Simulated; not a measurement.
# TiPd (Pm-3m): band structure with r2SCAN

Aim: the band structure of TiPd with r2SCAN.

Program: an electronic-structure code. These are calculated values, not measurements. Logs are shortened: lines on timing, memory, paths and dates and some standing lists are left out, and cuts for length are marked.

**1. The crystal as given**

Symmetry: Pm-3m, No. 221, cubic system. The conventional cell has a = 3.180 Å, b = 3.180 Å, c = 3.180 Å, α = 90.00°, β = 90.00°, γ = 90.00°. Pd (site symmetry m-3m) has 8 Ti at 2.75 Å as nearest neighbours. Ti (site symmetry m-3m) has 8 Pd at 2.75 Å as nearest neighbours.

**2. Band structure, r2SCAN, spin-orbit coupling, no magnetisation**

input.yaml reads:

```yaml
crystal:
  lattice:
    - [3.18, 0.0, 0.0]
    - [0.0, 3.18, 0.0]
    - [0.0, 0.0, 3.18]
  atoms:
    - { symbol: Pd, position: [0.0, 0.0, 0.0] }
    - { symbol: Ti, position: [0.5, 0.5, 0.5] }
hamiltonian:
  xc: r2scan
  pseudopotentials: { kind: paw_fr }
magnetization:
  noncollinear: true
  spin_orbit: true
kpoints:
  mp_grid: { grid: [6, 6, 6] }
  band_path:
    path:
      - [[0.0, 0.0, 0.0], [0.0, 0.5, 0.0], [0.5, 0.5, 0.0], [0.0, 0.0, 0.0], [0.5, 0.5, 0.5], [0.0, 0.5, 0.0]]
      - [[0.5, 0.5, 0.0], [0.5, 0.5, 0.5]]
    npoints: 14
scf:
  occupations: { method: fermi_dirac, width: 0.05 }
  n_extra_bands: 6
output:
  forces: true
  stress: true
  eigenvalues: true
  fatbands: true
  write_density: true
  write_potential: true
  elf: true
  volumetric_format: npy
```

Potentials or basis: built-in PAW.

On the command line:

```sh
$ dft run input.yaml --threads 2 --pin off --max-ram 5632MiB --backend cpu --events-out ev --progress --plain --runs-dir out
```

Output:

```text
Warning: RAYON_NUM_THREADS=2 ignored (pool sized by the plan → 2); use --threads N
scf.n_extra_bands = 6 over 30 filled bands (N_el = 30.0): the run solves 36 bands
Engine: dft, x86_64-unknown-linux-gnu
Pseudopotentials: kind: paw_fr
Pseudopotential: Pd, paw_fr, valence charge 18, recommended cutoff 500 eV (meta_gga), Pd.paw#standard-fr
Pseudopotential: Ti, paw_fr, valence charge 12, recommended cutoff 500 eV (meta_gga), Ti.paw#standard-fr
Functional definition: r2SCAN
  parameter k0 = 0.174
  parameter k1 = 0.065
  parameter a1 = 4.9479
  exchange = r2scan_x(k0 = k0, k1 = k1, a1 = a1)
  correlation = r2scan_c
non-collinear run that drives no moment, with spin-orbit: no starting moment large enough to seed its density (crystal.atoms[].spin), no starting occupations that ask for one, no magnetisation constraint and no magnetic field, so the semilocal B_xc is pinned to zero
Crystal: 2 atoms, lattice volume = 32.157 Å³
Basis set: ecut = 500 eV, 799 PW (Γ), exchange–correlation on 96×96×96 points (64 copies of the dense FFT grid, shifted against one another)
Bands: 36, of which v1, the nominal top of the filled ones, is band 30 counted from 1 (29 counted from 0)
Symmetry: 48 space group operations + 48 with time reversal
Magnetic group: BNS 221.93 (UNI 1595), of the structure as read, at distance tolerance 3.2e-5 Å
k-points: 20 of 216
Projection manifold: j_resolved (fully-relativistic pseudo-atomic orbitals)
Non-local potential: Pd, projectors of the file, l = 0: 2, l = 1: 4, l = 2: 4, l = 3: 2
Non-local potential: Ti, projectors of the file, l = 0: 3, l = 1: 4, l = 2: 6, l = 3: 2
PAW form: soft (Blöchl's): semilocal exchange-correlation on the pseudo side does not see the compensation charge
PAW frozen core: Pd, regenerated for the run's functional (the file was generated under x = pbe(κ = 0.804, μ = 0.2195149727645171), c = pbe(β = 0.06672455060314922))
PAW frozen core: Ti, regenerated for the run's functional (the file was generated under x = pbe(κ = 0.804, μ = 0.2195149727645171), c = pbe(β = 0.06672455060314922))
PAW one-centre angular grid: Pd, 590 points (default); XC on 224 Gauss nodes
PAW one-centre angular grid: Ti, 590 points (default); XC on 323 of its mesh's 2605 points in the sphere
Initial density: superposition of atomic densities (chi_scale 0.1, normalization cell, long waves kept (reshape's long-wave potential 0.00 eV rms))
Initial wavefunctions: pseudopotential atomic-orbital guess
Functional: x = r2scan, c = r2scan; τ floored in thin density (d = 2e-4 eV/Å³)
SCF iter   1: F=—  HF=-9494.242180 eV  |F-HF|=—  |Δ(HF+E_count)|=         —  Δρ=5.54e-1  dr2=1.66e2  dr2_τ=1.36e0  dr2_m=0.00e0 (ungated)  ethr=3.10e-3  |M|=0.00e0 ∫|m|=0.00e0 μB  |m|>n=0.0e0 m-floor=0.0e0 τ_xc=0.0e0  β_m=0.30  ⟨swp⟩=7.2  Hψ=1711  notcnv=0
preconditioner: auto → none  [metal: Δε(μ)=0.015 eV  Ē_g=3.355 eV  σ=0.050 eV  W_gap=0.08  n_scr=6 (ndim 8)  ℏωp=24.5 eV  f_vac=0.000  D(μ)=5.23/eV (n_scr^D=80)  sad-step TF]
SCF iter   2: F=—  HF=-9483.604715 eV  |F-HF|=—  |Δ(HF+E_count)|=    1.06e1  Δρ=1.63e-1  dr2=9.50e0  dr2_τ=1.45e0  dr2_m=0.00e0 (ungated)  ethr=3.10e-3  |M|=0.00e0 ∫|m|=0.00e0 μB  |m|>n=0.0e0 m-floor=0.0e0 τ_xc=0.0e0  β_m=0.27  ⟨swp⟩=3.8  Hψ=1022  notcnv=0
SCF iter   3: F=—  HF=-9483.246573 eV  |F-HF|=—  |Δ(HF+E_count)|=   3.58e-1  Δρ=9.26e-2  dr2=3.06e0  dr2_τ=3.94e-2  dr2_m=0.00e0 (ungated)  ethr=3.10e-3  |M|=0.00e0 ∫|m|=0.00e0 μB  |m|>n=0.0e0 m-floor=0.0e0 τ_xc=0.0e0  β_m=0.43  ⟨swp⟩=2.8  Hψ=725  notcnv=0
SCF iter   4: F=—  HF=-9483.011594 eV  |F-HF|=—  |Δ(HF+E_count)|=   2.35e-1  Δρ=1.95e-2  dr2=1.42e-1  dr2_τ=1.66e-3  dr2_m=0.00e0 (ungated)  ethr=3.10e-3  |M|=0.00e0 ∫|m|=0.00e0 μB  |m|>n=0.0e0 m-floor=0.0e0 τ_xc=0.0e0  β_m=0.71  ⟨swp⟩=3.1  Hψ=809  notcnv=0
SCF iter   5: F=—  HF=-9482.996217 eV  |F-HF|=—  |Δ(HF+E_count)|=   1.54e-2  Δρ=6.88e-3  dr2=2.03e-2  dr2_τ=2.53e-4  dr2_m=0.00e0 (ungated)  ethr=4.74e-4  |M|=0.00e0 ∫|m|=0.00e0 μB  |m|>n=0.0e0 m-floor=0.0e0 τ_xc=0.0e0  β_m=0.67  ⟨swp⟩=2.5  Hψ=637  notcnv=0
SCF iter   6: F=—  HF=-9482.993412 eV  |F-HF|=—  |Δ(HF+E_count)|=   2.81e-3  Δρ=1.15e-3  dr2=2.74e-4  dr2_τ=5.89e-6  dr2_m=0.00e0 (ungated)  ethr=6.78e-5  |M|=0.00e0 ∫|m|=0.00e0 μB  |m|>n=0.0e0 m-floor=0.0e0 τ_xc=0.0e0  β_m=0.66  ⟨swp⟩=2.3  Hψ=552  notcnv=0
SCF iter   7: F=—  HF=-9482.993467 eV  |F-HF|=—  |Δ(HF+E_count)|=   5.54e-5  Δρ=2.69e-4  dr2=1.27e-5  dr2_τ=4.09e-7  dr2_m=0.00e0 (ungated)  ethr=9.14e-7  |M|=0.00e0 ∫|m|=0.00e0 μB  |m|>n=0.0e0 m-floor=0.0e0 τ_xc=0.0e0  β_m=0.83  ⟨swp⟩=2.3  Hψ=607  notcnv=0
SCF iter   8: F=—  HF=-9482.993474 eV  |F-HF|=—  |Δ(HF+E_count)|=   7.25e-6  Δρ=8.28e-5  dr2=2.58e-6  dr2_τ=1.55e-8  dr2_m=0.00e0 (ungated)  ethr=4.24e-8  |M|=0.00e0 ∫|m|=0.00e0 μB  |m|>n=0.0e0 m-floor=0.0e0 τ_xc=0.0e0  β_m=0.87  ⟨swp⟩=2.4  Hψ=656  notcnv=0
SCF iter   9: F=—  HF=-9482.993475 eV  |F-HF|=—  |Δ(HF+E_count)|=   3.90e-7  Δρ=2.95e-5  dr2=5.36e-7  dr2_τ=2.12e-9  dr2_m=0.00e0 (ungated)  ethr=8.59e-9  |M|=0.00e0 ∫|m|=0.00e0 μB  |m|>n=0.0e0 m-floor=0.0e0 τ_xc=0.0e0  β_m=0.93  ⟨swp⟩=1.9  Hψ=496  notcnv=0
SCF iter  10: F=-9482.993475 eV  HF=-9482.993475 eV  |F-HF|=4.12e-9  |Δ(HF+E_count)|=   5.62e-8  Δρ=3.15e-6  dr2=4.67e-9  dr2_τ=1.34e-11  dr2_m=0.00e0 (ungated)  ethr=3.33e-10  |M|=0.00e0 ∫|m|=0.00e0 μB  |m|>n=0.0e0 m-floor=0.0e0 τ_xc=0.0e0  ⟨swp⟩=5.8  Hψ=2129  notcnv=0
SCF 1 converged in 10 iterations: F = -9482.993475 eV  dr2 = 4.67e-9
NSCF: frozen V_eff on 86 k-points
SCF converged after 10 iterations
Magnetization: |M| = 0.0000 μB,  M = (+0.0000, +0.0000, +0.0000) μB
Absolute magnetization: 0.0000 μB (∫|m|)
  site 0: m = (+0.0000, +0.0000, +0.0000) μB, |m| = 0.0000 μB  (R = 1.14 Å)
  site 1: m = (+0.0000, +0.0000, +0.0000) μB, |m| = 0.0000 μB  (R = 1.14 Å)
Free energy (F): -9482.993475 eV
Harris-Foulkes:  -9482.993475 eV  (|F-HF|=4.12e-9)
Internal energy: -9482.958734 eV  (E = F + TS)
E sigma→0 (E₀):  -9482.976104 eV
Entropy (-TS):   -0.034740 eV (-17.370 meV/atom)
Fermi energy:    17.022946 eV
--- Per-component energies (eV) ---
  E_band       = -362.113302
  E_kinetic    = 786.085269
  E_local      = -2748.762200  (includes V_loc(G=0)·N_el)
  E_nonlocal   = 220.994586
  E_hartree    = 1122.535445
  E_xc         = -253.756573
  E_vxc        = -367.132754  (∫ρ·V_xc dr)
  E_paw        = -4818.594326  (= ΣΔE_a)
  E_vpaw       = -525.313952  (= ΣTr[D̂ρ^β])
  E_aug_tail   = 0.000188  (compensation charges beyond the density's cutoff)
  E_vtau       = 26.944158  (kinetic-family band-sum trace: ∫τ·v_τ [+ j·A + Jᵃ·Aᵃ] dr)
  E_ewald      = -3790.755485
  E_core_change = -0.705638  (= ΣΔE_core)
  E_smearing   = -0.034740  (= −TS)
  E_closure    = -0.000000  (closes the sum)
  Σ components = -9482.993475   (vs F -9482.993475, Δ=0.00e0)
--- Forces (eV/Å), atoms counted from 1 ---
  atom   1  Pd    -0.00000000     0.00000000     0.00000000
  atom   2  Ti     0.00000000    -0.00000000    -0.00000000
  max |Σ_I F_I| component: 1.14e-28 eV/Å
--- Stress (GPa, compression-positive) ---
       -4.015568       0.000000       0.000000
        0.000000      -4.015568       0.000000
        0.000000       0.000000      -4.015568
  P = ⅓ Tr σ = -4.0156 GPa (-40.156 kbar)
--- Band table (eV; the first three rows and the last of 20) ---
  k-point 0: bands = ["-70.6569", "-70.6569", "-43.0348", "-43.0348", "-38.5724", "-38.5724", "-34.1637", "-34.1637", "-34.1637", "-34.1637", "-18.5705", "-18.5705", "-17.9129", "-17.9129", "-17.9129", "-17.9129", "9.2139", "9.2139", "11.5169", "11.5169", "11.5169", "11.5169", "13.6408", "13.6408", "13.6408", "13.6408", "13.9038", "13.9038", "17.4672", "17.4672", "17.4672", "17.4672", "19.1361", "19.1361", "19.1361", "19.1361"]
  k-point 1: bands = ["-70.6562", "-70.6562", "-43.0320", "-43.0320", "-38.5745", "-38.5745", "-34.1715", "-34.1715", "-34.1624", "-34.1624", "-18.5830", "-18.5830", "-17.9402", "-17.9402", "-17.9111", "-17.9111", "9.7256", "9.7256", "11.6991", "11.6991", "11.7994", "11.7994", "13.5529", "13.5529", "13.6405", "13.6405", "13.9043", "13.9043", "17.1766", "17.1766", "17.5442", "17.5442", "18.5521", "18.5521", "18.6074", "18.6074"]
  k-point 2: bands = ["-70.6549", "-70.6549", "-43.0263", "-43.0263", "-38.5788", "-38.5788", "-34.1870", "-34.1870", "-34.1598", "-34.1598", "-18.6116", "-18.6116", "-17.9901", "-17.9901", "-17.9073", "-17.9073", "10.9875", "10.9875", "12.1279", "12.1279", "12.5065", "12.5065", "13.3900", "13.3900", "13.5306", "13.5306", "14.0428", "14.0428", "16.5252", "16.5252", "17.2521", "17.2521", "17.6942", "17.6942", "17.7500", "17.7500"]
  k-point 19: bands = ["-70.6490", "-70.6490", "-42.9935", "-42.9935", "-38.6030", "-38.6030", "-34.2068", "-34.2068", "-34.2068", "-34.2068", "-18.6936", "-18.6936", "-18.0456", "-18.0456", "-18.0456", "-18.0456", "12.1892", "12.1892", "12.1892", "12.1892", "12.4051", "12.4051", "14.8863", "14.8863", "14.8863", "14.8863", "15.0785", "15.0785", "15.2491", "15.2491", "15.2491", "15.2491", "19.4321", "19.4321", "19.4321", "19.4321"]
```

Wall time 5.7 s (2 threads of AMD EPYC 9R45 (Zen 5), shared host); peak memory 0.59 GiB.

Results:

| Item | Value |
| --- | --- |
| Free energy | -9482.9935 eV |
| Pressure | -4.0 GPa |
| Band gap on the k mesh | none (metal or under the smearing width) |

Levels at the corners of the path, in eV from the Fermi level:
```
point  band 27  band 28  band 29  band 30  band 31  band 32  band 33  band 34
    Γ    -3.12    -3.12     0.44     0.44     0.44     0.44     2.11     2.11
    X    -2.88    -2.88    -0.88    -0.88    -0.74    -0.74     0.32     0.32
    M    -0.85    -0.85     0.18     0.18     0.36     0.36     0.89     0.89
    Γ    -3.12    -3.12     0.44     0.44     0.44     0.44     2.11     2.11
    R    -1.94    -1.94    -1.77    -1.77    -1.77    -1.77     2.41     2.41
    X    -2.88    -2.88    -0.88    -0.88    -0.74    -0.74     0.32     0.32
    M    -0.85    -0.85     0.18     0.18     0.36     0.36     0.89     0.89
    R    -1.94    -1.94    -1.77    -1.77    -1.77    -1.77     2.41     2.41
```

Caveat: the PAW data sets come from PBE, with cores solved anew for the run's functional, which leaves a small shift of forces and pressure.
